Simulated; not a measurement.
ThSb:

```
Th Sb
1.0
     0.00000    3.15900    3.15900
     3.15900    0.00000    3.15900
     3.15900    3.15900    0.00000
Th Sb
1 1
Direct
  0.00000 0.00000 0.00000
  0.50000 0.50000 0.50000
```

Base run:

* Program: an electronic-structure code
* Functional: PBE
* Potentials or basis: built-in PAW
* Cutoff: 420 eV (not typed: the program's choice for these potentials)
* k mesh: 7 × 7 × 7
* Occupations: fermi-dirac, width 0.05 eV
* Spin: no spin polarisation
* Hubbard terms: Th f U = 8 eV

Its results: band gap on the k mesh none (metal or under the smearing width); pressure 5.3 GPa.

Task: The run is repeated on the same cell with these changes: hubbard terms from Th f U = 8 eV to Th f U = 6 eV. What comes out?

Result: Band gap on the k mesh none (metal or under the smearing width); pressure 4.6 GPa.

Caveats: the magnetic or orbital state may not be the lowest; spin-orbit coupling is left out, which moves the levels of the heavy elements; U without spin polarisation on a metal has little footing; the U is typed as a test and isn't derived for this compound.

Run times: of two timed runs behind this (inputs of 2 atoms), the shorter needed 2.4 s of wall time and the longer 2.7 s, on 2 threads of Arm Neoverse V2. The hosts were shared, so the times are rough. The program was a development build.
